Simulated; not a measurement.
# SrMn2As2 (P-3m1): notebook, part 2 of 2

Earlier steps stand in the parts before.

## 3. Relaxation of cell and atoms, PBE+D4, collinear spin, ferromagnetic start

File input.yaml:

```yaml
crystal:
  lattice:
    - [4.0763099881, 0.0, 0.0]
    - [-2.0381549941, 3.5301880034, 0.0]
    - [0.0, 0.0, 7.351467]
  atoms:
    - { symbol: Sr, position: [0.0, 0.0, 0.0] }
    - { symbol: As, position: [0.3333333333, 0.6666666667, 0.282043] }
    - { symbol: As, position: [0.6666666667, 0.3333333333, 0.717957] }
    - { symbol: Mn, position: [0.3333333333, 0.6666666667, 0.612317], spin: 4.0 }
    - { symbol: Mn, position: [0.6666666667, 0.3333333333, 0.387683], spin: 4.0 }
hamiltonian:
  xc: pbe
  pseudopotentials: { kind: paw }
  dispersion: d4
magnetization:
  spin_polarized: true
kpoints:
  mp_grid: { grid: [8, 8, 4] }
scf:
  occupations: { method: fermi_dirac, width: 0.05 }
output:
  forces: true
  stress: true
  write_density: true
  write_potential: true
  elf: true
  volumetric_format: npy
relax:
  f_tol: 0.01
  max_steps: 40
  cell: { stress_tol: 0.05 }
```

Potentials or basis: built-in PAW.

On the command line:

```
dft run input.yaml --threads 2 --pin off --max-ram 5632MiB --backend cpu --events-out ev --progress --plain --runs-dir out
```

The program printed:

```text
Warning: RAYON_NUM_THREADS=2 ignored (pool sized by the plan → 2); use --threads N
Engine: dft, x86_64-unknown-linux-gnu
Pseudopotentials: kind: paw
Pseudopotential: Sr, paw, valence charge 10, recommended cutoff 420 eV (normal), Sr.paw
Pseudopotential: As, paw, valence charge 15, recommended cutoff 420 eV (normal), As.paw
Pseudopotential: Mn, paw, valence charge 15, recommended cutoff 420 eV (normal), Mn.paw
Functional definition: PBE
  parameter kappa = 0.804
  parameter beta = 0.06672455060314922
  exchange = pbe_x(kappa = kappa, mu = beta*pi^2/3)
  correlation = pbe_c(beta = beta)
[... 167 lines left out ...]
  k-point 1 ↑: bands = ["-68.6299", "-68.6140", "-37.4749", "-37.4749", "-37.4285", "-37.4285", "-37.2817", "-37.2383", "-23.6031", "-23.6010", "-23.5988", "-23.5988", "-23.5986", "-23.5986", "-23.5832", "-23.5832", "-23.5829", "-23.5829", "-23.4503", "-5.6763", "-5.4107", "-5.4107", "-0.3028", "0.5897", "6.8507", "7.9225", "7.9225", "7.9428", "8.2792", "8.2792", "9.7462", "9.7462", "10.1962", "10.6159", "10.6159", "12.0841", "12.7282", "12.7282", "13.6474", "13.6474", "14.6270", "14.9536", "15.4121", "15.5657", "15.5657", "16.5815", "16.5815"]
  k-point 2 ↑: bands = ["-68.6299", "-68.6140", "-37.4749", "-37.4749", "-37.4285", "-37.4285", "-37.2817", "-37.2383", "-23.6034", "-23.6005", "-23.5988", "-23.5988", "-23.5987", "-23.5987", "-23.5832", "-23.5832", "-23.5829", "-23.5829", "-23.4503", "-5.6801", "-5.4107", "-5.4107", "-0.0839", "0.3307", "7.0156", "7.8915", "7.8915", "7.9198", "8.3123", "8.3123", "9.7790", "9.7790", "10.1879", "10.5878", "10.5878", "11.6293", "12.9147", "12.9147", "13.2718", "13.2718", "14.8768", "15.1624", "15.5446", "15.5446", "16.0111", "17.3590", "17.3590"]
  k-point 34 ↓: bands = ["-65.8445", "-65.8420", "-34.7806", "-34.7747", "-34.6500", "-34.6125", "-34.6029", "-34.5799", "-23.6319", "-23.6208", "-23.6204", "-23.6198", "-23.6141", "-23.6139", "-23.6065", "-23.6058", "-23.6055", "-23.6053", "-23.4093", "-5.7318", "-5.6201", "-5.5356", "0.7825", "0.9682", "7.2892", "7.4346", "8.2501", "8.3520", "9.0151", "9.1239", "10.9238", "11.4395", "11.6245", "11.6589", "12.5406", "12.8456", "12.9299", "13.3559", "13.5306", "14.1634", "15.0461", "15.5951", "17.0796", "17.5977", "18.3133", "18.6994", "18.7247"]
--- Relaxed structure (5 steps of the walk, 5 accepted, 1 SCFs on fresh bases) ---
  F+E_penalty+E_count = -21057.94889339 eV   max|allowed force component| = 1.697e-3 eV/Å   (the final SCF, on the basis selected at the relaxed cell)
  cell:  # Å, volume = 100.2025 Å³
    - [3.987599995888619, 2.823930351511199e-11, -3.528829458009757e-18]
    - [-1.9937999979687655, 3.4533628965561483, 1.7644147290856478e-18]
    - [-6.3641070931554614e-18, 1.2312566112260807e-28, 7.27653890730976]
  atoms:
    - { symbol: Sr, position: [-3.5836878322389643e-35, 2.7278008178217475e-36, 2.3596970182642543e-19] }
    - { symbol: As, position: [0.33333333333333326, 0.6666666666666664, 0.2823504157027136] }
    - { symbol: As, position: [0.6666666666666666, 0.33333333333333326, 0.7176495842972861] }
    - { symbol: Mn, position: [0.33333333333333326, 0.6666666666666664, 0.6107467786145019] }
    - { symbol: Mn, position: [0.6666666666666666, 0.33333333333333326, 0.38925322138549767] }
```

rho_z.tsv:

```text
# z_ang	rho[e/angstrom^3]	rho_spin[e/angstrom^3]
# format = dft-planar-average/11
# lattice	3.987599996	0.000000000	-0.000000000
# lattice	-1.993799998	3.453362897	0.000000000
# lattice	-0.000000000	0.000000000	7.276538907
# sites	5
# site	38	-0.000000000	0.000000000	0.000000000
# site	33	-0.000000000	2.302241931	2.054533785
# site	33	1.993799998	1.151120966	5.222005122
# site	25	-0.000000000	2.302241931	4.444122697
# site	25	1.993799998	1.151120966	2.832416210
0.000000	4.746567e-1	1.897429e-3
0.145531	4.702911e-1	1.737885e-3
0.291062	4.473859e-1	1.344606e-3
0.436592	3.930876e-1	8.822774e-4
0.582123	3.154502e-1	4.453149e-4
0.727654	2.406047e-1	2.252418e-5
[... 42 lines left out ...]
6.985477	4.473859e-1	1.344606e-3
7.131008	4.702911e-1	1.737885e-3
```

v_z.tsv:

```text
# z_ang	v_es[eV]	v_tot_up[eV]	v_tot_dn[eV]
# format = dft-planar-average/11
# xc	pbe
# density_cutoff_ev	1680
# datasets	Sr=:simpson_from_first_knot:soft	As=:simpson_from_first_knot:soft	Mn=:simpson_from_first_knot:soft
# lattice	3.987599996	0.000000000	-0.000000000
# lattice	-1.993799998	3.453362897	0.000000000
# lattice	-0.000000000	0.000000000	7.276538907
# sites	5
# site	38	-0.000000000	0.000000000	0.000000000
# site	33	-0.000000000	2.302241931	2.054533785
# site	33	1.993799998	1.151120966	5.222005122
# site	25	-0.000000000	2.302241931	4.444122697
# site	25	1.993799998	1.151120966	2.832416210
0.000000	-4.683739e0	-1.496901e1	-1.482926e1
0.145531	-3.783283e0	-1.397189e1	-1.385046e1
0.291062	-1.318758e0	-1.124453e1	-1.116987e1
0.436592	2.054250e0	-7.520646e0	-7.487086e0
0.582123	5.450787e0	-3.772278e0	-3.770358e0
0.727654	8.108821e0	-8.108909e-1	-8.289157e-1
[... 42 lines left out ...]
6.985477	-1.318758e0	-1.124453e1	-1.116987e1
7.131008	-3.783283e0	-1.397189e1	-1.385046e1
```

It took 26 s on 2 threads of AMD EPYC 9R45 (Zen 5), shared host; peak memory 0.68 GiB.

Results:

| Property | Result |
| --- | --- |
| Free energy | -21057.9489 eV |
| Relaxed volume | 20.04 Å³/atom |
| Relaxed cell | a = 3.988 Å, b = 3.988 Å, c = 7.277 Å, α = 90.00°, β = 90.00°, γ = 120.00° |
| Space group after relaxing (to 0.05 Å) | P-3m1 (No. 164) |
| Energy gained by relaxing | 12.2 meV/atom |
| Ionic steps | 6 |
| Pressure after relaxing | 0.0 GPa |
| Band gap on the k mesh | none (metal or under the smearing width) |
| Net moment | 5.15 μB per cell |
| Absolute moment | 5.77 μB per cell |
| Site moments | Sr -0.00; As -0.09; Mn +2.47 μB |

The path:
```
step  energy change (eV)  largest force (eV/Å)  volume (Å³)
   1              0.0000                0.1013       105.79
   2             -0.0500                0.2940       101.14
   3             -0.0591                0.1359        99.56
   4             -0.0618                0.0104       100.25
   5             -0.0618                0.0018       100.20
   6             -0.0609                0.0017       100.20
```

Final structure:
```
CELL_PARAMETERS angstrom
3.98760 0.00000 0.00000
-1.99380 3.45336 0.00000
0.00000 0.00000 7.27654
ATOMIC_POSITIONS crystal
Sr 0.00000 0.00000 0.00000
As 0.33333 0.66667 0.28235
As 0.66667 0.33333 0.71765
Mn 0.33333 0.66667 0.61075
Mn 0.66667 0.33333 0.38925
```

Levels at points of the mesh, in eV from the Fermi level:
Spin up:
| k point | band 35 | band 36 | band 37 | band 38 | band 39 | band 40 | band 41 | band 42 |
| --- | --- | --- | --- | --- | --- | --- | --- | --- |
| (0.00, 0.00, 0.00) | -0.99 | 1.00 | 1.00 | 1.42 | 1.86 | 2.36 | 2.36 | 3.02 |
| (0.00, 0.00, -0.50) | -1.05 | 0.00 | 1.28 | 1.28 | 1.64 | 1.64 | 3.24 | 3.53 |
| (0.00, -0.50, 0.00) | -1.17 | -1.00 | -0.88 | -0.87 | -0.26 | 1.16 | 2.71 | 4.33 |
| (0.00, -0.50, -0.50) | -1.12 | -1.07 | -1.05 | -0.72 | 0.57 | 1.61 | 1.91 | 3.67 |
Spin down:
| k point | band 28 | band 29 | band 30 | band 31 | band 32 | band 33 | band 34 | band 35 | band 36 | band 37 |
| --- | --- | --- | --- | --- | --- | --- | --- | --- | --- | --- |
| (0.00, 0.00, 0.00) | -2.51 | -2.40 | -2.40 | -0.28 | -0.28 | 1.04 | 1.15 | 1.15 | 1.65 | 2.46 |
| (0.00, 0.00, -0.50) | -2.67 | -2.22 | -2.22 | -0.13 | -0.13 | 0.98 | 0.98 | 1.13 | 1.13 | 2.11 |
| (0.00, -0.50, 0.00) | -2.58 | -2.53 | -2.06 | -0.77 | -0.44 | -0.03 | 0.67 | 0.72 | 1.06 | 1.33 |
| (0.00, -0.50, -0.50) | -2.59 | -2.33 | -2.28 | -0.50 | -0.40 | -0.18 | 0.33 | 0.98 | 1.13 | 1.36 |

Caveat: the magnetic or orbital state may not be the lowest; the plane-wave basis is chosen anew once the cell has moved, so the energies of steps on either side of that aren't comparable; only a ferromagnetic start was run, and an antiferromagnetic order may lie lower in energy; pairwise dispersion overbinds metals, which lowers pressure and volume.

## 4. Relaxation of cell and atoms, PBEsol+D3(BJ), collinear spin, ferromagnetic start

input.yaml: that of step 3 with these lines changed.

```diff
@@ -12,5 +12,5 @@
 hamiltonian:
-  xc: pbe
+  xc: pbesol
   pseudopotentials: { kind: paw }
-  dispersion: d4
+  dispersion: d3bj
 magnetization:
@@ -24,6 +24,2 @@
   stress: true
-  write_density: true
-  write_potential: true
-  elf: true
-  volumetric_format: npy
 relax:
```

On the command line:

```
dft run input.yaml --threads 2 --pin off --max-ram 5632MiB --backend cpu --events-out ev --progress --plain --runs-dir out
```

It took 26 s on 2 threads of AMD EPYC 9R45 (Zen 5), shared host; peak memory 0.65 GiB.

Results (log left out):

| Property | Result |
| --- | --- |
| Free energy | -20859.6912 eV |
| Relaxed volume | 18.73 Å³/atom |
| Relaxed cell | a = 3.882 Å, b = 3.882 Å, c = 7.177 Å, α = 90.00°, β = 90.00°, γ = 120.00° |
| Space group after relaxing (to 0.05 Å) | P-3m1 (No. 164) |
| Energy gained by relaxing | 62.4 meV/atom |
| Ionic steps | 7 |
| Pressure after relaxing | 0.0 GPa |
| Net moment | 4.35 μB per cell |
| Absolute moment | 4.91 μB per cell |
| Site moments | Sr -0.00; As -0.08; Mn +2.10 μB |

Forces in eV/Å, atoms in the order of the input:
```
Sr   0.000  0.000  0.000
As   0.000  0.000 -0.002
As   0.000  0.000  0.002
Mn   0.000  0.000  0.001
Mn   0.000  0.000 -0.001
```

The path:
| step | energy change (eV) | largest force (eV/Å) | volume (Å³) |
| --- | --- | --- | --- |
| 1 | 0.0000 | 0.3206 | 105.79 |
| 2 | -0.2593 | 0.6628 | 95.30 |
| 3 | -0.2896 | 0.5026 | 92.25 |
| 4 | -0.3126 | 0.0560 | 93.97 |
| 5 | -0.3132 | 0.0414 | 93.70 |
| 6 | -0.3133 | 0.0023 | 93.64 |
| 7 | -0.3119 | 0.0022 | 93.64 |

Final structure:
```
Sr As Mn
1.0
     3.88158    0.00000    0.00000
    -1.94079    3.36155    0.00000
     0.00000    0.00000    7.17670
Sr As Mn
1 2 2
Direct
  0.00000 0.00000 0.00000
  0.33333 0.66667 0.28198
  0.66667 0.33333 0.71802
  0.33333 0.66667 0.60830
  0.66667 0.33333 0.39170
```

Caveat: the plane-wave basis is chosen anew once the cell has moved, so the energies of steps on either side of that aren't comparable; only a ferromagnetic start was run, and an antiferromagnetic order may lie lower in energy; the PAW data sets come from PBE, with cores solved anew for the run's functional, which leaves a small shift of forces and pressure.
